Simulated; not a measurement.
# CaF2: single point with PBE

Crystal: CaF2.

```
Ca F
1.0
     3.78707    0.00000    0.00000
     0.00000    3.74957    0.00000
     0.00000    0.00000    3.02289
Ca F
1 2
Direct
  0.00000 0.00000 0.50000
  0.50000 0.00000 0.00000
  0.00000 0.50000 0.00000
```

The cell comes from a database or a generator and needn't be the stable form of this composition.

The cell isn't the ideal one: strained by +1 %.

```json
{"Program": "unnamed code", "Task": "single point", "Functional": "PBE", "Potentials or basis": "built-in PAW", "Cutoff": "420 eV (not typed: the program's choice for these potentials)", "k mesh": "7 × 7 × 9", "Occupations": "fermi-dirac, width 0.05 eV", "Spin": "no spin polarisation"}
```

```
Pressure               : -0.9 GPa
Band gap on the k mesh : 5.22 eV, indirect (least direct gap 5.74 eV)
```

Stress tensor (GPa, compression positive):
```
-1.66  0.00  0.00
 0.00 -0.59  0.00
 0.00  0.00 -0.39
```

Levels at points of the mesh, in eV from the valence-band top:
```csv
k point,band 9,band 10,band 11,band 12,band 13,band 14,band 15,band 16
"(0.00, 0.00, 0.00)",-1.36,-0.97,-0.54,-0.52,5.22,6.50,7.65,8.29
```

Run time: 1.4 s on 2 threads of Arm Neoverse V2 (shared host), peak memory 0.31 GiB.

Caveat: odd divisions of the mesh miss points on the zone boundary, where band edges often lie, so the gap on the mesh can be too wide; the pressure holds a Pulay correction of +0.6 GPa for the finite cutoff. A k mesh can miss the band edges.
